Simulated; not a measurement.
# ZrTiN2 (R-3m): a series of runs, part 2 of 2

Earlier steps stand in the parts before.

## Step 4: Single point, LDA, 10.54 Å³/atom (volume scaled by 0.96)

Input file input.yaml:

```yaml
crystal:
  lattice:
    - [1.5526404338, 0.8964173724, 5.0489791111]
    - [-1.5526404338, 0.8964173724, 5.0489791111]
    - [0.0, -1.7928347448, 5.0489791111]
  atoms:
    - { symbol: Zr, position: [0.5, 0.5, 0.5] }
    - { symbol: Ti, position: [0.0, 0.0, 0.0] }
    - { symbol: "N", position: [0.256326, 0.256326, 0.256326] }
    - { symbol: "N", position: [0.743674, 0.743674, 0.743674] }
hamiltonian:
  xc: lda
  pseudopotentials: { kind: paw }
kpoints:
  mp_grid: { grid: [10, 10, 10] }
scf:
  occupations: { method: fermi_dirac, width: 0.05 }
output:
  forces: true
  stress: true
  eigenvalues: true
  write_density: true
  write_potential: true
  elf: true
  volumetric_format: npy
```

The run is started by

```
dft run input.yaml --threads 2 --pin off --max-ram 5632MiB --backend cpu --events-out ev --progress --plain --runs-dir out
```

Wall time 2 s (2 threads of Intel Xeon 6975P-C (Granite Rapids), shared host); peak memory 0.43 GiB.

The run converged. Its results:

```
Free energy            : -7283.3135 eV
Pressure               : -5.7 GPa
Largest force          : 0.118 eV/Å
Band gap on the k mesh : none (metal or under the smearing width)
```

Caveat: the pressure holds a Pulay correction of +0.6 GPa for the finite cutoff; the PAW data sets come from PBE, with cores solved anew for the run's functional, which leaves a small shift of forces and pressure.

## Step 5: Single point, LDA, 10.76 Å³/atom (volume scaled by 0.98)

Edit input.yaml of step 4 so:

```diff
@@ -2,5 +2,5 @@
   lattice:
-    - [1.5526404338, 0.8964173724, 5.0489791111]
-    - [-1.5526404338, 0.8964173724, 5.0489791111]
-    - [0.0, -1.7928347448, 5.0489791111]
+    - [1.5633486372, 0.9025997565, 5.0838007571]
+    - [-1.5633486372, 0.9025997565, 5.0838007571]
+    - [0.0, -1.8051995131, 5.0838007571]
   atoms:
```

The run is started by

```
dft run input.yaml --threads 2 --pin off --max-ram 5632MiB --backend cpu --events-out ev --progress --plain --runs-dir out
```

Wall time 2.1 s (2 threads of Intel Xeon 6975P-C (Granite Rapids), shared host); peak memory 0.43 GiB.

The run converged. Its results:

```yaml
Free_energy: -7283.2672 eV
Pressure: -11.1 GPa
Largest_force: 0.170 eV/Å
Band_gap_on_the_k_mesh: none (metal or under the smearing width)
```

Caveat: the pressure holds a Pulay correction of +0.6 GPa for the finite cutoff; the PAW data sets come from PBE, with cores solved anew for the run's functional, which leaves a small shift of forces and pressure.

## Step 6: Single point, LDA, 10.98 Å³/atom

Edit input.yaml of step 5 so:

```diff
@@ -2,5 +2,5 @@
   lattice:
-    - [1.5633486372, 0.9025997565, 5.0838007571]
-    - [-1.5633486372, 0.9025997565, 5.0838007571]
-    - [0.0, -1.8051995131, 5.0838007571]
+    - [1.5739121241, 0.9086985885, 5.1181518042]
+    - [-1.5739121241, 0.9086985885, 5.1181518042]
+    - [0.0, -1.8173971771, 5.1181518042]
   atoms:
@@ -21,5 +21 @@
   eigenvalues: true
-  write_density: true
-  write_potential: true
-  elf: true
-  volumetric_format: npy
```

Potentials or basis: built-in PAW.

The run is started by

```
dft run input.yaml --threads 2 --pin off --max-ram 5632MiB --backend cpu --events-out ev --progress --plain --runs-dir out
```

Wall time 1.6 s (2 threads of Intel Xeon 6975P-C (Granite Rapids), shared host); peak memory 0.42 GiB.

Results (log left out):

| Property | Result |
| --- | --- |
| Free energy | -7283.1932 eV |
| Pressure | -15.9 GPa |
| Largest force | 0.218 eV/Å |
| Band gap on the k mesh | none (metal or under the smearing width) |

Caveat: the pressure holds a Pulay correction of +0.6 GPa for the finite cutoff; the PAW data sets come from PBE, with cores solved anew for the run's functional, which leaves a small shift of forces and pressure.

## Step 7: Single point, LDA, 11.20 Å³/atom (volume scaled by 1.02)

Edit input.yaml of step 6 so:

```diff
@@ -2,5 +2,5 @@
   lattice:
-    - [1.5739121241, 0.9086985885, 5.1181518042]
-    - [-1.5739121241, 0.9086985885, 5.1181518042]
-    - [0.0, -1.8173971771, 5.1181518042]
+    - [1.584335687, 0.9147166353, 5.1520478371]
+    - [-1.584335687, 0.9147166353, 5.1520478371]
+    - [0.0, -1.8294332708, 5.1520478371]
   atoms:
@@ -21 +21,5 @@
   eigenvalues: true
+  write_density: true
+  write_potential: true
+  elf: true
+  volumetric_format: npy
```

The run is started by

```
dft run input.yaml --threads 2 --pin off --max-ram 5632MiB --backend cpu --events-out ev --progress --plain --runs-dir out
```

It took 2 s on 2 threads of Intel Xeon 6975P-C (Granite Rapids), shared host; peak memory 0.43 GiB.

Results (log left out):

| Item | Value |
| --- | --- |
| Free energy | -7283.0941 eV |
| Pressure | -20.2 GPa |
| Largest force | 0.262 eV/Å |
| Band gap on the k mesh | none (metal or under the smearing width) |

Caveat: the pressure holds a Pulay correction of +0.5 GPa for the finite cutoff; the PAW data sets come from PBE, with cores solved anew for the run's functional, which leaves a small shift of forces and pressure.

## Step 8: Single point, LDA, 11.42 Å³/atom (volume scaled by 1.04)

Edit input.yaml of step 7 so:

```diff
@@ -2,5 +2,5 @@
   lattice:
-    - [1.584335687, 0.9147166353, 5.1520478371]
-    - [-1.584335687, 0.9147166353, 5.1520478371]
-    - [0.0, -1.8294332708, 5.1520478371]
+    - [1.5946238693, 0.9206565202, 5.1855036306]
+    - [-1.5946238693, 0.9206565202, 5.1855036306]
+    - [0.0, -1.8413130405, 5.1855036306]
   atoms:
```

The run is started by

```
dft run input.yaml --threads 2 --pin off --max-ram 5632MiB --backend cpu --events-out ev --progress --plain --runs-dir out
```

It took 2.1 s on 2 threads of Intel Xeon 6975P-C (Granite Rapids), shared host; peak memory 0.44 GiB.

The run converged. Its results:

* Free energy: -7282.9729 eV
* Pressure: -24.0 GPa
* Largest force: 0.302 eV/Å
* Band gap on the k mesh: none (metal or under the smearing width)

Caveat: the pressure holds a Pulay correction of +0.5 GPa for the finite cutoff; the PAW data sets come from PBE, with cores solved anew for the run's functional, which leaves a small shift of forces and pressure.

## Step 9: Single point, LDA, 11.64 Å³/atom (volume scaled by 1.06)

Edit input.yaml of step 8 so:

```diff
@@ -2,5 +2,5 @@
   lattice:
-    - [1.5946238693, 0.9206565202, 5.1855036306]
-    - [-1.5946238693, 0.9206565202, 5.1855036306]
-    - [0.0, -1.8413130405, 5.1855036306]
+    - [1.6047809831, 0.9265207326, 5.2185332067]
+    - [-1.6047809831, 0.9265207326, 5.2185332067]
+    - [0.0, -1.8530414652, 5.2185332067]
   atoms:
@@ -21,5 +21 @@
   eigenvalues: true
-  write_density: true
-  write_potential: true
-  elf: true
-  volumetric_format: npy
```

Potentials or basis: built-in PAW.

The run is started by

```
dft run input.yaml --threads 2 --pin off --max-ram 5632MiB --backend cpu --events-out ev --progress --plain --runs-dir out
```

It took 1.5 s on 2 threads of Intel Xeon 6975P-C (Granite Rapids), shared host; peak memory 0.43 GiB.

Results (log left out):

* Free energy: -7282.8320 eV
* Pressure: -27.4 GPa
* Largest force: 0.338 eV/Å
* Band gap on the k mesh: none (metal or under the smearing width)

Caveat: the pressure holds a Pulay correction of +0.5 GPa for the finite cutoff; the PAW data sets come from PBE, with cores solved anew for the run's functional, which leaves a small shift of forces and pressure.

## Step 10: Equation of state, LDA

No new run: the results of the series are fitted here.

Results:

```yaml
Equilibrium_volume: "10.33 Å³/atom (rough: see the caveat)"
Bulk_modulus_at_fixed_shape_and_positions: 297 GPa (rough)
```

Energy against volume, from the lowest point:
| volume (Å³/atom) | energy (meV/atom) |
| --- | --- |
| 10.321 | 0.00 |
| 10.541 | 3.80 |
| 10.760 | 15.36 |
| 10.980 | 33.88 |
| 11.200 | 58.64 |
| 11.419 | 88.94 |
| 11.639 | 124.18 |

Caveat: the minimum lies near or beyond the end of the volumes run; the cell was scaled at fixed shape and fractional positions, which overstates the stiffness of a crystal with free parameters, most of all of layers and chains.

## Step 11: Band structure, r2SCAN

Input file input.yaml:

```yaml
crystal:
  lattice:
    - [1.5739121241, 0.9086985885, 5.1181518042]
    - [-1.5739121241, 0.9086985885, 5.1181518042]
    - [0.0, -1.8173971771, 5.1181518042]
  atoms:
    - { symbol: Zr, position: [0.5, 0.5, 0.5] }
    - { symbol: Ti, position: [0.0, 0.0, 0.0] }
    - { symbol: "N", position: [0.256326, 0.256326, 0.256326] }
    - { symbol: "N", position: [0.743674, 0.743674, 0.743674] }
hamiltonian:
  xc: r2scan
  pseudopotentials: { kind: paw }
kpoints:
  mp_grid: { grid: [10, 10, 10] }
  band_path:
    path:
      - [[0.0, 0.0, 0.0], [0.5, 0.0, 0.0], [0.5, 0.1876813148, -0.1876813148]]
      - [[0.8123186852, 0.5, 0.1876813148], [0.5, 0.5, 0.5], [0.0, 0.0, 0.0], [0.3438406574, 0.0, -0.3438406574]]
      - [[0.6561593426, 0.3438406574, 0.0], [0.5, 0.5, 0.0], [0.6561593426, 0.6561593426, 0.1876813148], [0.5, 0.5, 0.5]]
      - [[0.5, 0.0, 0.0], [0.8123186852, 0.3438406574, 0.3438406574]]
    npoints: 14
scf:
  occupations: { method: fermi_dirac, width: 0.05 }
  n_extra_bands: 10
output:
  forces: true
  stress: true
  eigenvalues: true
  fatbands: false
```

The run is started by

```
dft run input.yaml --threads 2 --pin off --max-ram 5632MiB --backend cpu --events-out ev --progress --plain --runs-dir out
```

It took 5.5 s on 2 threads of Intel Xeon 6975P-C (Granite Rapids), shared host; peak memory 0.57 GiB.

Results (log left out):

```yaml
Free_energy: -7476.5890 eV
Pressure: -5.0 GPa
Largest_force: 0.223 eV/Å
Band_gap_on_the_k_mesh: none (metal or under the smearing width)
```

Forces on the atoms (eV/Å):
```
Zr   0.000  0.000  0.000
Ti   0.000  0.000  0.000
N    0.000  0.000 -0.223
N    0.000  0.000  0.223
```

Stress tensor (GPa, compression positive):
```
-5.17  0.00  0.00
 0.00 -5.17  0.00
 0.00  0.00 -4.54
```

Levels at the corners of the path, in eV from the Fermi level:
| point | band 13 | band 14 | band 15 | band 16 | band 17 | band 18 | band 19 | band 20 | band 21 | band 22 |
| --- | --- | --- | --- | --- | --- | --- | --- | --- | --- | --- |
| Γ | -5.84 | -2.62 | -2.62 | -2.54 | -0.49 | -0.49 | -0.47 | 1.02 | 1.02 | 2.48 |
| L | -5.86 | -5.00 | -4.83 | -4.68 | -0.45 | -0.35 | 1.62 | 1.83 | 3.67 | 3.98 |
| B1 | -5.71 | -5.52 | -4.96 | -4.84 | 0.06 | 0.57 | 1.42 | 2.69 | 2.86 | 3.14 |
| B | -5.71 | -5.52 | -4.96 | -4.84 | 0.06 | 0.57 | 1.42 | 2.69 | 2.86 | 3.14 |
| Z | -4.83 | -4.83 | -4.56 | -4.56 | 0.35 | 0.35 | 0.53 | 0.84 | 1.37 | 1.37 |
| Γ | -5.84 | -2.62 | -2.62 | -2.54 | -0.49 | -0.49 | -0.47 | 1.02 | 1.02 | 2.48 |
| X | -5.69 | -5.40 | -5.14 | -4.81 | 0.10 | 1.01 | 1.14 | 2.63 | 2.88 | 2.97 |
| Q | -5.69 | -5.40 | -5.14 | -4.81 | 0.10 | 1.01 | 1.14 | 2.63 | 2.88 | 2.97 |
| F | -5.78 | -5.46 | -3.54 | -3.42 | -3.22 | 1.53 | 1.74 | 2.37 | 2.37 | 3.73 |
| P1 | -5.71 | -5.34 | -3.94 | -3.67 | -2.63 | 1.53 | 1.63 | 2.09 | 2.49 | 3.79 |
| Z | -4.83 | -4.83 | -4.56 | -4.56 | 0.35 | 0.35 | 0.53 | 0.84 | 1.37 | 1.37 |
| L | -5.86 | -5.00 | -4.83 | -4.68 | -0.45 | -0.35 | 1.62 | 1.83 | 3.67 | 3.98 |
| P | -5.71 | -5.34 | -3.94 | -3.67 | -2.63 | 1.53 | 1.63 | 2.09 | 2.49 | 3.79 |

Caveat: the PAW data sets come from PBE, with cores solved anew for the run's functional, which leaves a small shift of forces and pressure.

## Step 12: Summary

| task | level | cutoff (eV) | points for each segment of the path | gap on the mesh (eV) | pressure (GPa) | largest force (eV/Å) |
| --- | --- | --- | --- | --- | --- | --- |
| band structure | LDA | 420 | 14 | none | -15.9 | 0.22 |
| equation of state | LDA | 420 | - | - | - | - |
| band structure | r2SCAN | 500 | 14 | none | -5.0 | 0.22 |

Alike in all rows: potentials or basis built-in PAW; no spin polarisation; cell as given; k mesh 10 × 10 × 10; smearing fermi-dirac 0.05 eV.

Caveats: the PAW data sets come from PBE, with cores solved anew for the run's functional, which leaves a small shift of forces and pressure (some runs); the minimum lies near or beyond the end of the volumes run (some runs); the cell was scaled at fixed shape and fractional positions, which overstates the stiffness of a crystal with free parameters, most of all of layers and chains (some runs).

Absolute energies hang on the potentials; compare differences alone.
